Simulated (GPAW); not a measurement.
# Au (Fm-3m) in GPAW: further runs, part 3 of 3

GPAW 26.7.0. The steps go on from the part before.

**5. Band structure, WC, spin-orbit coupling, no magnetisation**

run.py reads:

```python
import numpy as np
import spglib
from ase import Atoms
from ase.dft.bandgap import bandgap
from ase.io import read, write
from ase.units import GPa
from gpaw import GPAW, PW, setup_paths
from gpaw.spinorbit import soc_eigenstates

setup_paths.insert(0, '.')

atoms = read('Au.cif')
cell, positions, numbers = spglib.find_primitive(
    (atoms.cell[:], atoms.get_scaled_positions(), atoms.numbers), symprec=1e-4)
atoms = Atoms(numbers, cell=cell, scaled_positions=positions, pbc=True)

calc = GPAW(mode=PW(600),
            xc='WC',
            kpts={'size': (11, 11, 11), 'gamma': True},
            occupations={'name': 'fermi-dirac', 'width': 0.05},
            nbands=14,
            convergence={'density': 1e-05, 'energy': 1e-05},
            maxiter=150,
            txt='gpaw.txt')
atoms.calc = calc
energy = atoms.get_potential_energy()
forces = atoms.get_forces()
stress = atoms.get_stress()
calc.write('gs.gpw')
write('result.traj', atoms)
print(f'Energy: {energy:.6f} eV')
print('Forces (eV/A):')
print(forces.round(4))
print('Stress (GPa):', (stress / GPa).round(3))
print('Fermi level:', round(calc.get_fermi_level(), 4), 'eV')
print(f'Gap: {bandgap(calc)[0]:.4f} eV, direct: {bandgap(calc, direct=True)[0]:.4f} eV')

path = atoms.cell.bandpath('GXWKGLUWLK,UX', npoints=60, eps=1e-4)
bs_calc = calc.fixed_density(kpts=path, symmetry='off', nbands=21,
                             convergence={'bands': 'CBM+6.0', 'eigenstates': 1e-6}, txt='bands.txt')
bs = bs_calc.band_structure()
bs.write('bs.json')
print(f'Gap on the path: {bandgap(bs_calc)[0]:.4f} eV')

soc = soc_eigenstates(bs_calc, theta=0, phi=0)
np.savetxt('soc_bands.dat', soc.eigenvalues(), fmt='%.4f')
mesh = soc_eigenstates('gs.gpw', theta=0, phi=0)
np.savetxt('soc_mesh.dat', mesh.eigenvalues(), fmt='%.4f')
print('Fermi level with spin-orbit coupling:', round(mesh.fermi_level, 4), 'eV')
```

Au.cif reads:

```cif
data_Au
_cell_length_a 4.07000000
_cell_length_b 4.07000000
_cell_length_c 4.07000000
_cell_angle_alpha 90.00000000
_cell_angle_beta 90.00000000
_cell_angle_gamma 90.00000000
_space_group_name_H-M_alt 'Fm-3m'
_space_group_name_Hall '-F 4 2 3'
_space_group_IT_number 225
loop_
_space_group_symop_operation_xyz
'x,y,z'
'-x,-y,-z'
'-y,x,z'
'y,-x,-z'
'-x,-y,z'
'x,y,-z'
'y,-x,z'
'-y,x,-z'
'x,-y,-z'
'-x,y,z'
'-y,-x,-z'
'y,x,z'
'-x,y,-z'
'x,-y,z'
'y,x,-z'
'-y,-x,z'
'z,x,y'
'-z,-x,-y'
'z,-y,x'
'-z,y,-x'
'z,-x,-y'
'-z,x,y'
'z,y,-x'
'-z,-y,x'
'-z,x,-y'
'z,-x,y'
'-z,-y,-x'
'z,y,x'
'-z,-x,y'
'z,x,-y'
'-z,y,x'
'z,-y,-x'
'y,z,x'
'-y,-z,-x'
'x,z,-y'
'-x,-z,y'
'-y,z,-x'
'y,-z,x'
'-x,z,y'
'x,-z,-y'
'-y,-z,x'
'y,z,-x'
'-x,-z,-y'
'x,z,y'
'y,-z,-x'
'-y,z,x'
'x,-z,y'
'-x,z,-y'
'x,y+1/2,z+1/2'
'-x,-y+1/2,-z+1/2'
'-y,x+1/2,z+1/2'
[... 62 lines left out ...]
'-z+1/2,-x,-y+1/2'
'z+1/2,-y,x+1/2'
'-z+1/2,y,-x+1/2'
'z+1/2,-x,-y+1/2'
'-z+1/2,x,y+1/2'
'z+1/2,y,-x+1/2'
'-z+1/2,-y,x+1/2'
'-z+1/2,x,-y+1/2'
'z+1/2,-x,y+1/2'
'-z+1/2,-y,-x+1/2'
'z+1/2,y,x+1/2'
'-z+1/2,-x,y+1/2'
'z+1/2,x,-y+1/2'
'-z+1/2,y,x+1/2'
'z+1/2,-y,-x+1/2'
'y+1/2,z,x+1/2'
'-y+1/2,-z,-x+1/2'
'x+1/2,z,-y+1/2'
'-x+1/2,-z,y+1/2'
'-y+1/2,z,-x+1/2'
'y+1/2,-z,x+1/2'
'-x+1/2,z,y+1/2'
'x+1/2,-z,-y+1/2'
'-y+1/2,-z,x+1/2'
'y+1/2,z,-x+1/2'
'-x+1/2,-z,-y+1/2'
'x+1/2,z,y+1/2'
'y+1/2,-z,-x+1/2'
'-y+1/2,z,x+1/2'
'x+1/2,-z,y+1/2'
'-x+1/2,z,-y+1/2'
'x+1/2,y+1/2,z'
'-x+1/2,-y+1/2,-z'
'-y+1/2,x+1/2,z'
'y+1/2,-x+1/2,-z'
'-x+1/2,-y+1/2,z'
'x+1/2,y+1/2,-z'
'y+1/2,-x+1/2,z'
'-y+1/2,x+1/2,-z'
'x+1/2,-y+1/2,-z'
'-x+1/2,y+1/2,z'
'-y+1/2,-x+1/2,-z'
'y+1/2,x+1/2,z'
'-x+1/2,y+1/2,-z'
'x+1/2,-y+1/2,z'
'y+1/2,x+1/2,-z'
'-y+1/2,-x+1/2,z'
'z+1/2,x+1/2,y'
'-z+1/2,-x+1/2,-y'
'z+1/2,-y+1/2,x'
'-z+1/2,y+1/2,-x'
'z+1/2,-x+1/2,-y'
'-z+1/2,x+1/2,y'
'z+1/2,y+1/2,-x'
'-z+1/2,-y+1/2,x'
'-z+1/2,x+1/2,-y'
'z+1/2,-x+1/2,y'
'-z+1/2,-y+1/2,-x'
'z+1/2,y+1/2,x'
'-z+1/2,-x+1/2,y'
'z+1/2,x+1/2,-y'
'-z+1/2,y+1/2,x'
'z+1/2,-y+1/2,-x'
'y+1/2,z+1/2,x'
'-y+1/2,-z+1/2,-x'
'x+1/2,z+1/2,-y'
'-x+1/2,-z+1/2,y'
'-y+1/2,z+1/2,-x'
'y+1/2,-z+1/2,x'
'-x+1/2,z+1/2,y'
'x+1/2,-z+1/2,-y'
'-y+1/2,-z+1/2,x'
'y+1/2,z+1/2,-x'
'-x+1/2,-z+1/2,-y'
'x+1/2,z+1/2,y'
'y+1/2,-z+1/2,-x'
'-y+1/2,z+1/2,x'
'x+1/2,-z+1/2,y'
'-x+1/2,z+1/2,-y'
loop_
_atom_site_label
_atom_site_type_symbol
_atom_site_symmetry_multiplicity
_atom_site_Wyckoff_symbol
_atom_site_fract_x
_atom_site_fract_y
_atom_site_fract_z
_atom_site_occupancy
Au1 Au 4 a 0.0000000000 0.0000000000 0.0000000000 1
```

Potentials or basis: PAW data sets generated in the run's folder for this functional, pw.

Command:

```bash
gpaw-setup -f WC Au
OMP_NUM_THREADS=1 python run.py
```

Wall time 17 s (1 thread of Intel Xeon Platinum 8488C (Sapphire Rapids), shared host); peak memory 0.22 GiB.

It converged, with:

```yaml
Free_energy: -3.7635 eV
Pressure: 6.3 GPa
Band_gap_along_the_path: none (metal or under the smearing width)
```

Levels at the corners of the path, in eV from the Fermi level:
| point | band 7 | band 8 | band 9 | band 10 | band 11 | band 12 | band 13 | band 14 |
| --- | --- | --- | --- | --- | --- | --- | --- | --- |
| Γ | -4.18 | -4.18 | -2.94 | -2.94 | -2.94 | -2.94 | 15.86 | 15.86 |
| X | -2.06 | -2.06 | -0.95 | -0.95 | 0.58 | 0.58 | 5.87 | 5.87 |
| W | -3.18 | -3.18 | -1.58 | -1.58 | 4.82 | 4.82 | 5.30 | 5.30 |
| K | -2.96 | -2.96 | -1.88 | -1.88 | 3.74 | 3.74 | 4.63 | 4.63 |
| Γ | -4.18 | -4.18 | -2.94 | -2.94 | -2.94 | -2.94 | 15.86 | 15.86 |
| L | -2.32 | -2.32 | -1.55 | -1.55 | -1.31 | -1.31 | 3.19 | 3.19 |
| U | -2.96 | -2.96 | -1.88 | -1.88 | 3.74 | 3.74 | 4.63 | 4.63 |
| W | -3.18 | -3.18 | -1.58 | -1.58 | 4.82 | 4.82 | 5.30 | 5.30 |
| L | -2.32 | -2.32 | -1.55 | -1.55 | -1.31 | -1.31 | 3.19 | 3.19 |
| K | -2.96 | -2.96 | -1.88 | -1.88 | 3.74 | 3.74 | 4.63 | 4.63 |
| U | -2.96 | -2.96 | -1.88 | -1.88 | 3.74 | 3.74 | 4.63 | 4.63 |
| X | -2.06 | -2.06 | -0.95 | -0.95 | 0.58 | 0.58 | 5.87 | 5.87 |

Caveat: with this Au data set, volumes or pressures lay over 1.5 % or 2 GPa off other programs in two to four cells of ten; spin-orbit coupling was added after a scalar SCF, so levels and gaps hold it while energy, forces, pressure and moments don't; this program's spin-orbit splittings come out too wide for heavy elements.

**6. Equation of state, C09-vdW**

run.py reads:

```python
from ase import Atoms
from ase.eos import EquationOfState
from ase.io import Trajectory
from ase.units import GPa
from gpaw import GPAW, PW

atoms = Atoms(['Au'],
              cell=[[0.0, 2.035, 2.035],
                    [2.035, 0.0, 2.035],
                    [2.035, 2.035, 0.0]],
              scaled_positions=[[0.0, 0.0, 0.0]],
              pbc=True)

traj = Trajectory('eos.traj', 'w')
volumes, energies = [], []
for x in [0.94, 0.96, 0.98, 1.0, 1.02, 1.04, 1.06]:
    a = atoms.copy()
    a.set_cell(atoms.cell * x**(1 / 3), scale_atoms=True)
    calc = GPAW(mode=PW(600),
                xc={'name': 'C09-vdW', 'backend': 'libvdwxc'},
                kpts={'size': (11, 11, 11), 'gamma': True},
                occupations={'name': 'fermi-dirac', 'width': 0.05},
                nbands=14,
                convergence={'density': 1e-05, 'energy': 1e-05},
                maxiter=150,
                txt=f'eos-{x:.2f}.txt')
    a.calc = calc
    energies.append(a.get_potential_energy(force_consistent=True))
    volumes.append(a.get_volume())
    calc.write(f'eos-{x:.2f}.gpw')
    traj.write(a)
    print(f'{x:.2f} {volumes[-1]:10.4f} A^3 {energies[-1]:14.6f} eV', flush=True)

v0, e0, B = EquationOfState(volumes, energies, eos='birchmurnaghan').fit()
print(f'V0 = {v0:.4f} A^3, E0 = {e0:.6f} eV, B0 = {B / GPa:.2f} GPa')
```

Potentials or basis: GPAW PAW data sets (gpaw-data 1.2.1), pw.

Command:

```bash
OMP_NUM_THREADS=1 python run.py
```

Wall time 51 s (1 thread of Intel Xeon Platinum 8488C (Sapphire Rapids), shared host); peak memory 0.24 GiB.

It converged, with:

```yaml
Equilibrium_volume: 17.74 Å³/atom
Bulk_modulus: 161 GPa
Pressure_derivative_of_the_bulk_modulus: 5.9
```

Energy against volume, from the lowest point:
| volume (Å³/atom) | energy (meV/atom) |
| --- | --- |
| 15.843 | 132.44 |
| 16.181 | 85.24 |
| 16.518 | 49.90 |
| 16.855 | 24.86 |
| 17.192 | 8.89 |
| 17.529 | 0.93 |
| 17.866 | 0.00 |

Caveat: with this Au data set, volumes or pressures lay over 1.5 % or 2 GPa off other programs in two to four cells of ten; the PAW data sets were made with another functional, which shifts forces and pressure a little.

**7. Overview**

| task | level | potentials or basis | spin | eigensolver | band path | band points | spin axis theta (degrees) | spin axis phi (degrees) | pressure (GPa) |
| --- | --- | --- | --- | --- | --- | --- | --- | --- | --- |
| equation of state | TPSS+D3 | GPAW PAW data sets (gpaw-data 1.2.1), pw | off | davidson | - | - | - | - | - |
| band structure | M06-L | GPAW PAW data sets (gpaw-data 1.2.1), pw | SOC, no magnetisation | - | GXWKGLUWLK,UX | 100 | 54.7 | 45 | 8.6 |
| band structure | PBE | GPAW PAW data sets (gpaw-data 1.2.1), pw | SOC, no magnetisation | - | GXWKGLUWLK,UX | 100 | 54.7 | 45 | 13.3 |
| band structure | WC | PAW data sets generated in the run's folder for this functional, pw | SOC, no magnetisation | - | GXWKGLUWLK,UX | 60 | 0 | 0 | 6.3 |
| equation of state | C09-vdW | GPAW PAW data sets (gpaw-data 1.2.1), pw | off | - | - | - | - | - | - |

Alike in all rows: cell as given; k mesh 11 × 11 × 11; cutoff (eV) 600; smearing fermi-dirac 0.05 eV.

Caveats: with this Au data set, volumes or pressures lay over 1.5 % or 2 GPa off other programs in two to four cells of ten; the PAW data sets were made with another functional, which shifts forces and pressure a little (some runs); spin-orbit coupling was added after a scalar SCF, so levels and gaps hold it while energy, forces, pressure and moments don't (some runs); this program's spin-orbit splittings come out too wide for heavy elements (some runs).

Total energies depend on the potentials used, so only differences within one code and one set of settings carry meaning.

**8. Against experiment**

Step 6. Measured bulk modulus of Au: 167 GPa (quoted in “Exploring toroidal anvil profiles for larger sample volumes above 4 Mbar”, 2024, pmc:11102561). This calculation gives 161 GPa (-3.5 %). The fit is for a static lattice scaled at fixed shape and fixed fractional positions.
